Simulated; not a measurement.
LaSe, DFT, PBEsol, all-electron PAW with datasets made for the crystal, scalar-relativistic, run on 1 thread of Intel(R) Xeon(R) 6975P-C (Granite Rapids) on a shared host.

The cell is COD entry 1537354, as deposited and not checked against the literature; nothing was relaxed. The listed cell was then made from it by scaling, straining or moving an atom.

Command: `dft run input.yaml --threads 1 --pin off --max-ram 3072MiB --backend cpu --events-out ev --progress --plain --runs-dir out`

```yaml
crystal:
  lattice:
    - [0.0, 3.024, 3.05424]
    - [3.024, 0.0, 3.05424]
    - [3.024, 3.024, 0.0]
  atoms:
    - { symbol: La, position: [0.0, 0.0, 0.0] }
    - { symbol: Se, position: [0.5, 0.5, 0.5] }
kpoints:
  mp_grid: { grid: [7, 7, 7] }
scf:
  occupations: { method: fermi_dirac, width: 0.02 }
hamiltonian:
  xc: pbesol
  pseudopotentials: { kind: all_electron, datasets: crystal }
output:
  forces: true
  stress: true
  eigenvalues: true
  efg: { contact_densities: true }
```

**Question.** How large is the problem that the program sets up?

**Answer.** 40 irreducible k-points, 533 plane waves at Γ, 22 bands.

**Question.** Estimate the wall time and the peak memory.

**Answer.** 5.7 s of wall time for 8 SCF iterations, with a peak of 0.59 GiB. Times on shared machines scatter by tens of per cent.

**Question.** And the same cell and mesh by PAW (frozen-core files), asked for forces, stress, eigenvalues, efg, write_density, write_potential, elf, on the same hardware?

**Answer.** 3.1 s, peak memory 0.49 GiB.
